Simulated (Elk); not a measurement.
# Pt (Fm-3m) in Elk: atomic charges with AM05

Aim: the atomic charges of Pt with AM05.

Everything below comes from runs of Elk 11.2.3 (patched build). Logs are shortened: lines on timing, memory, paths and dates and some standing lists are left out, and cuts for length are marked.

## Step 1: Starting point

It takes space group Fm-3m (No. 225, cubic). The conventional cell has a = 3.922 Å, b = 3.922 Å, c = 3.922 Å, α = 90.00°, β = 90.00°, γ = 90.00°. Pt (site symmetry m-3m) has 12 Pt at 2.77 Å as nearest neighbours.

## Step 2: Atomic charges, AM05

elk.in reads:

```
tasks
  0
  195
  33
  43
  53

xctype
  30

rgkmax
  8.0

gmaxvr
  14.0

lmaxapw
  9

lmaxo
  8

nrmtscf
  1.5

lorbcnd
  .true.

nempty
  12

epspot
  0.0001

epsengy
  1e-05

maxscl
  120

stype
  3

swidth
  0.001837466

tforce
  .true.

plot3d
  0 0 0
  1 0 0
  0 1 0
  0 0 1
  14 14 14

tshift
  .false.

sppath
  './'

avec
  0.00000000000 3.70556395778 3.70556395778
  3.70556395778 0.00000000000 3.70556395778
  3.70556395778 3.70556395778 0.00000000000

atoms
  1
  'Pt.in'
  1
  0.0000000000 0.0000000000 0.0000000000   0.000 0.000 0.000

ngridk
  12 12 12
```

Pt.in reads:

```
 'Pt'                                       : spsymb
 'platinum'                                 : spname
  -78.0000                                  : spzn
   355605.4401                              : spmass
  0.226455E-06    2.5100    42.0382    700    : rminsp, rmt, rmaxsp, nrmt
  22                                        : nstsp
   1   0   1   2.00000  T                   : nsp, lsp, ksp, occsp, spcore
   2   0   1   2.00000  T
   2   1   1   2.00000  T
   2   1   2   4.00000  T
   3   0   1   2.00000  T
   3   1   1   2.00000  T
   3   1   2   4.00000  T
   3   2   2   4.00000  T
   3   2   3   6.00000  T
   4   0   1   2.00000  T
   4   1   1   2.00000  T
   4   1   2   4.00000  T
   4   2   2   4.00000  T
   4   2   3   6.00000  T
   4   3   3   6.00000  F
   4   3   4   8.00000  F
   5   0   1   2.00000  T
   5   1   1   2.00000  F
   5   1   2   4.00000  F
   5   2   2   4.00000  F
   5   2   3   5.00000  F
   6   0   1   1.00000  F
   1                                        : apword
    0.1500   0  F                           : apwe0, apwdm, apwve
   0                                        : nlx
   7                                        : nlorb
   0   2                                    : lorbl, lorbord
    0.1500   0  F                           : lorbe0, lorbdm, lorbve
    0.1500   1  F
   1   2                                    : lorbl, lorbord
    0.1500   0  F                           : lorbe0, lorbdm, lorbve
    0.1500   1  F
   2   2                                    : lorbl, lorbord
    0.1500   0  F                           : lorbe0, lorbdm, lorbve
    0.1500   1  F
   3   2                                    : lorbl, lorbord
    0.1500   0  F                           : lorbe0, lorbdm, lorbve
    0.1500   1  F
   3   2                                    : lorbl, lorbord
    0.1500   0  F                           : lorbe0, lorbdm, lorbve
   -2.5235   0  T
   1   2                                    : lorbl, lorbord
    0.1500   0  F                           : lorbe0, lorbdm, lorbve
   -1.9151   0  T
   2   2                                    : lorbl, lorbord
    0.1500   0  F                           : lorbe0, lorbdm, lorbve
   -0.2143   0  T
```

Potentials or basis: APW+lo with conduction local orbitals.

Launch:

```console
> OMP_NUM_THREADS=4 elk
```

INFO.OUT:

```text
┌─────────────────────────┐
│ Elk code version 11.2.3 │
└─────────────────────────┘

All units are atomic (Hartree, Bohr, etc.)

┌─────────────────────────────────────────────────┐
│ Ground-state run starting from atomic densities │
└─────────────────────────────────────────────────┘

Lattice vectors :
   0.000000000       3.705563958       3.705563958
   3.705563958       0.000000000       3.705563958
   3.705563958       3.705563958       0.000000000

Reciprocal lattice vectors :
 -0.8478041910      0.8478041910      0.8478041910
  0.8478041910     -0.8478041910      0.8478041910
  0.8478041910      0.8478041910     -0.8478041910

Unit cell volume      :    101.7637111
Brillouin zone volume :    2.437511474

Muffin-tin inner radius fraction :   0.1000000000E-01

Nuclei treated as point charges

Species : 1 (Pt)
 parameters loaded from : Pt.in
 name : platinum
 nuclear charge    :   -78.00000000
 electronic charge :    78.00000000
 atomic mass :    355605.4401
 muffin-tin radius :    2.510000000
 number of radial points in muffin-tin :   1049
 inner part over the whole radius :   0.9885359963E-02
 number on inner part of muffin-tin    :    758
 approximate nuclear radius :   0.1029052813E-03
 number of mesh points to nuclear radius :    412
 atomic positions (lattice), magnetic fields (Cartesian) :
  1 :   0.00000000  0.00000000  0.00000000    0.00000000  0.00000000  0.00000000

Total number of atoms per unit cell :    1
Total muffin-tin volume :    66.23839089
 ratio of muffin-tin to unit cell volume :   0.6509038456

Spin treatment :
 spin-unpolarised

Number of Bravais lattice symmetries :   48
Number of crystal symmetries         :   48
Crystal has inversion symmetry
Real symmetric eigensolver will be used

k-point grid :     12    12    12
k-point offset :    0.000000000       0.000000000       0.000000000
k-point set is reduced with full crystal symmetry group
Total number of k-points :       72

Muffin-tin radius times maximum |G+k| :    8.000000000
 using average radius
Maximum |G+k| for APW functions       :    3.187250996
Maximum (1/2)|G+k|²                   :    5.079284456
Maximum |G| for potential and density :    14.00000000
Constant for pseudocharge density :    9
 order of it for each species :   16
 order of it for pair densities of each species (exact exchange by exxq0 0: 18) :   13
Radial integration step length :    1

G-vector grid sizes :     24    24    24
Number of G-vectors :     4693

Maximum angular momentum used for
 APW functions            :    9
 outer part of muffin-tin :    8
 inner part of muffin-tin :    2

Total nuclear charge    :   -78.00000000
Total core charge       :    48.00000000
Total valence charge    :    30.00000000
Total excess charge     :    0.000000000
Total electronic charge :    78.00000000

Effective Wigner radius, rₛ :   0.6778546425

Number of empty states         :     12
Total number of valence states :     28
Total number of core states    :     48

Conduction state local-orbitals added automatically
Third-order local-orbitals added for an l without core states : F
Total number of local-orbitals :    112

Exchange-correlation functional :     30     0     0
 Armiento-Mattsson functional, Phys. Rev. B 72, 85108 (2005)
 gradient requirement :    1
 generalised gradient approximation (GGA)
[... 18 lines left out ...]

Energies :
 Fermi                       :     0.25707370343679
 sum of occupied eigenvalues :     -11330.536817530
 electron kinetic            :      21085.873918893
 core electron kinetic       :      20267.177041606
 Coulomb                     :     -39176.060382813
 Coulomb potential           :     -31959.152878798
 nuclear-nuclear             :     -1881.9200786288
 electron-nuclear            :     -42676.896745304
 Madelung                    :     -23196.483943414
 xc potential                :     -457.25785762485
 exchange                    :     -339.30127221434
 correlation                 :     -7.6788940380675
 electron entropic           :    -0.53024420332256E-03
 total energy                :     -18437.167160417

Density of states at Fermi energy :    50.12809492
 (states/Hartree/unit cell)

Estimated indirect band gap :   0.8056492356E-03
 from k-point 22 to k-point 43
Estimated direct band gap   :   0.5023642162E-02
 at k-point 40

Charges :
 core                        :    48.00000000
 valence                     :    30.00000000
 interstitial                :    1.582241871
 muffin-tins (core leakage)
  species : 1 (Pt)
   atom 1                    :    76.41775813     (  0.7856501968E-03)
 total in muffin-tins        :    76.41775813
 total calculated charge     :    77.99973456
 total charge                :    78.00000000
 error                       :   0.2654437926E-03

┌─────────────────┐
│ Loop number : 2 │
└─────────────────┘

Energies :
 Fermi                       :     0.25819615808675
 sum of occupied eigenvalues :     -11330.556124974
 electron kinetic            :      21084.482364997
 core electron kinetic       :      20266.259123389
 Coulomb                     :     -39176.252905462
 Coulomb potential           :     -31959.027514857
 nuclear-nuclear             :     -1881.9200786288
 electron-nuclear            :     -42677.416407128
 Madelung                    :     -23196.739148034
 xc potential                :     -456.01097511422
 exchange                    :     -339.30995091321
 correlation                 :     -7.6790559766983
 electron entropic           :    -0.53034806775199E-03
 total energy                :     -18438.760077703

Density of states at Fermi energy :    50.15374696
 (states/Hartree/unit cell)

Estimated indirect band gap :   0.8058815085E-03
 from k-point 22 to k-point 43
Estimated direct band gap   :   0.5029848325E-02
 at k-point 40

Charges :
 core                        :    48.00000000
 valence                     :    30.00000000
 interstitial                :    1.579193038
 muffin-tins (core leakage)
  species : 1 (Pt)
   atom 1                    :    76.42080696     (  0.7839853118E-03)
 total in muffin-tins        :    76.42080696
 total calculated charge     :    77.99973606
 total charge                :    78.00000000
 error                       :   0.2639386258E-03

RMS change in Kohn-Sham potential (target) :    1.103938437     (  0.1000000000E-03)
Absolute change in total energy (target)   :    1.592917287     (  0.1000000000E-04)

[... 13 loops left out; their totals and residuals stand in TOTENERGY.OUT and RMSDVS.OUT ...]

┌──────────────────┐
│ Loop number : 16 │
└──────────────────┘

Energies :
 Fermi                       :     0.43666487553310
 sum of occupied eigenvalues :     -11320.006515779
 electron kinetic            :      21093.529491308
 core electron kinetic       :      20268.572901317
 Coulomb                     :     -39183.009480532
 Coulomb potential           :     -31953.234785184
 nuclear-nuclear             :     -1881.9200786288
 electron-nuclear            :     -42697.274873476
 Madelung                    :     -23206.392087940
 xc potential                :     -460.30122190321
 exchange                    :     -339.65086273554
 correlation                 :     -7.6860489988628
 electron entropic           :    -0.57436066284820E-03
 total energy                :     -18436.817475319

Density of states at Fermi energy :    55.18653450
 (states/Hartree/unit cell)

Estimated indirect band gap :   0.4817841327E-04
 from k-point 68 to k-point 61
Estimated direct band gap   :   0.4658647528E-02
 at k-point 40

Charges :
 core                        :    48.00000000
 valence                     :    30.00000000
 interstitial                :    1.432521660
 muffin-tins (core leakage)
  species : 1 (Pt)
   atom 1                    :    76.56747834     (  0.7111798787E-03)
 total in muffin-tins        :    76.56747834
 total calculated charge     :    77.99979816
 total charge                :    78.00000000
 error                       :   0.2018352284E-03

RMS change in Kohn-Sham potential (target) :   0.1250876857E-07 (  0.1000000000E-03)
Absolute change in total energy (target)   :   0.4454926966E-05 (  0.1000000000E-04)

Convergence targets achieved

┌──────────────────┐
│ Loop number : 17 │
└──────────────────┘

Energies :
 Fermi                       :     0.43666487319506
 sum of occupied eigenvalues :     -11320.006515884
 electron kinetic            :      21093.529491165
 core electron kinetic       :      20268.572901231
 Coulomb                     :     -39183.009480561
 Coulomb potential           :     -31953.234785197
 nuclear-nuclear             :     -1881.9200786288
 electron-nuclear            :     -42697.274873509
 Madelung                    :     -23206.392087963
 xc potential                :     -460.30122185211
 exchange                    :     -339.65086273575
 correlation                 :     -7.6860489988753
 electron entropic           :    -0.57436066336526E-03
 total energy                :     -18436.817475492

Density of states at Fermi energy :    55.18653450
 (states/Hartree/unit cell)

Estimated indirect band gap :   0.4817841264E-04
 from k-point 68 to k-point 61
Estimated direct band gap   :   0.4658647096E-02
 at k-point 40

Charges :
 core                        :    48.00000000
 valence                     :    30.00000000
 interstitial                :    1.432521662
 muffin-tins (core leakage)
  species : 1 (Pt)
   atom 1                    :    76.56747834     (  0.7111798768E-03)
 total in muffin-tins        :    76.56747834
 total calculated charge     :    77.99979816
 total charge                :    78.00000000
 error                       :   0.2018352272E-03

┌──────────────────────────────┐
│ Self-consistent loop stopped │
└──────────────────────────────┘

Warning : core states of species 1 leak from the muffin-tin :   0.7111798768E-03

Wrote STATE.OUT

Warning : forces can be off the total's slope at a low rgkmax or by a GGA

Forces :
 species :    1 (Pt)
  atom :    1
   Hellmann-Feynman          :    -0.00000000   -0.00000000   -0.00000000
   IBS                       :     0.00000000    0.00000000    0.00000000
   total force               :     0.00000000    0.00000000    0.00000000
   total magnitude           :     0.00000000
```

Wall time 15 s (4 threads of Arm Neoverse V2, shared host); peak memory 0.1 GiB.

These settings aren't checked as converged (typed here: nempty = 12; epspot = 0.0001): the numbers below hold their error.

Results:

| Property | Result |
| --- | --- |
| Free energy | -501691.3615 eV |
| Band gap on the k mesh | none (metal or under the smearing width) |
| Density of states at the Fermi level | 2.03 states/eV per cell |

Caveat: some core charge leaks from the spheres.
